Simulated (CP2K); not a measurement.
Here is a CP2K 2026.2 calculation.

tic_charges.inp

```
&GLOBAL
  PROJECT tic_charges
  RUN_TYPE ENERGY_FORCE
  PRINT_LEVEL LOW
&END GLOBAL
&FORCE_EVAL
  METHOD QS
  STRESS_TENSOR ANALYTICAL
  &DFT
    BASIS_SET_FILE_NAME BASIS_MOLOPT_UZH
    POTENTIAL_FILE_NAME POTENTIAL_UZH
    &MGRID
      CUTOFF 675
      REL_CUTOFF 60
      NGRIDS 5
    &END MGRID
    &QS
      METHOD GPW
      EPS_DEFAULT 1.0E-10
    &END QS
    &KPOINTS
      SCHEME MONKHORST-PACK 11 11 11
      GAMMA_CENTERED T
      SYMMETRY T
      SYMMETRY_BACKEND SPGLIB
    &END KPOINTS
    &SCF
      SCF_GUESS ATOMIC
      EPS_SCF 1.0E-6
      MAX_SCF 100
      ADDED_MOS 13
      CHOLESKY OFF
      EPS_EIGVAL 1.0E-7
      &DIAGONALIZATION ON
        ALGORITHM STANDARD
      &END DIAGONALIZATION
      &MIXING ON
        METHOD BROYDEN_MIXING
        ALPHA 0.4
        BETA 1.5
        NBUFFER 8
      &END MIXING
      &SMEAR ON
        METHOD FERMI_DIRAC
        ELECTRONIC_TEMPERATURE [K] 580.226
      &END SMEAR
    &END SCF
    &XC
      &XC_FUNCTIONAL
        &MGGA_X_TASK
        &END MGGA_X_TASK
        &LDA_C_PW
        &END LDA_C_PW
      &END XC_FUNCTIONAL
    &END XC
    &PRINT
      &KPOINTS ON
      &END KPOINTS
      &MULLIKEN ON
      &END MULLIKEN
      &MO ON
        ENERGIES T
        OCCUPATION_NUMBERS T
        &EACH
          QS_SCF 0
        &END EACH
        ADD_LAST NUMERIC
      &END MO
      &LOWDIN ON
      &END LOWDIN
      &HIRSHFELD ON
        SHAPE_FUNCTION GAUSSIAN
      &END HIRSHFELD
      &VORONOI ON
        VORONOI_RADII VDW
      &END VORONOI
    &END PRINT
  &END DFT
  &SUBSYS
    &CELL
      A 3.0627889610 0.0000000000 0.0000000000
      B 1.5313944805 2.6524530467 0.0000000000
      C 1.5313944805 0.8841510156 2.5007567148
      PERIODIC XYZ
    &END CELL
    &COORD
      SCALED
      Ti  0.0000000000 0.0000000000 0.0000000000
      C   0.5000000000 0.5000000000 0.5000000000
    &END COORD
    &KIND Ti
      BASIS_SET TZVP-MOLOPT-PBE-GTH-q12
      POTENTIAL GTH-PBE-q12
    &END KIND
    &KIND C
      BASIS_SET TZVP-MOLOPT-PBE-GTH-q4
      POTENTIAL GTH-PBE-q4
    &END KIND
    &PRINT
      &ATOMIC_COORDINATES ON
      &END ATOMIC_COORDINATES
      &CELL ON
      &END CELL
    &END PRINT
  &END SUBSYS
  &PRINT
    &FORCES ON
    &END FORCES
    &STRESS_TENSOR ON
    &END STRESS_TENSOR
  &END PRINT
&END FORCE_EVAL
```

Potentials or basis: POTENTIAL_UZH Ti GTH-PBE-q12, C GTH-PBE-q4; TZVP-MOLOPT-PBE-GTH basis.

Command:

```sh
$ OMP_NUM_THREADS=1 cp2k.psmp -i tic_charges.inp -o tic_charges.out
```

Q: Estimate the Mulliken charges.

A: Ti +0.45; C -0.45 e.

Q: What does it give for the Hirshfeld charges?

A: Ti -0.97; C +0.97 e.

Q: Predict the pressure.

A: 8.9 GPa.

Caveat: the potentials were made for another functional, which shifts forces and pressure; the basis of atomic orbitals isn't converged, which shifts pressures, moduli and gaps.

Time and hardware: the CP2K run behind this (2 atoms in its input) took 4.5 min (wall time) on one thread of Intel Xeon Platinum 8488C (Sapphire Rapids). The host was shared with other jobs.
